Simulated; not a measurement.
## AgAsSe2: distorted cells

These are results of DFT PBE, scalar-relativistic, plane waves, PAW, not measurements.

Plane waves to 420 eV, a k mesh through Γ of 12×12×12 on the computed 4-atom cell and Gaussian smearing (0.10 eV); no spin polarisation.

Reference cell:

```yaml
crystal:
  lattice:
    - [1.95750, 1.13016, 6.79200]
    - [-1.95750, 1.13016, 6.79200]
    - [0.00000, -2.26033, 6.79200]
  atoms:
    - { symbol: Ag, position: [0.50000, 0.50000, 0.50000] }
    - { symbol: As, position: [0.00000, 0.00000, 0.00000] }
    - { symbol: Se, position: [0.26000, 0.26000, 0.26000] }
    - { symbol: Se, position: [0.74000, 0.74000, 0.74000] }
```

Each variant moves atoms of this cell by the vectors given, if any (Å), and then applies a symmetric strain (tensor components, Cartesian axes). The reference cell isn't relaxed at this level. Energies are per atom at zero smearing, counted from the lowest variant. Pressure is positive in compression.

1. strain (xx yy zz yz xz xy, %) 4.26 4.26 1.26 0.00 0.00 0.00; moves: Se3 (0.000, 0.000, -0.141); Se4 (0.000, 0.000, 0.141)
2. no strain; moves: As2 (0.000, 0.000, 0.090)
3. strain (xx yy zz yz xz xy, %) 0.04 0.04 -8.96 0.00 0.00 0.00; moves: Se3 (0.000, 0.000, -0.141); Se4 (0.000, 0.000, 0.141)

```
variant  ΔE (meV/atom) P (GPa) largest force (eV/Å) space group
      1           52.8    -6.67                  0.43         R-3m
      2            8.3    -0.51                  0.91          R3m
      3            0.0     4.35                  0.07         R-3m
```

Cost: 3 timed runs behind this (PBE single point; inputs of 4 atoms) took 25 to 56 s of wall time each, on one thread (processor not recorded). The program was a development build.
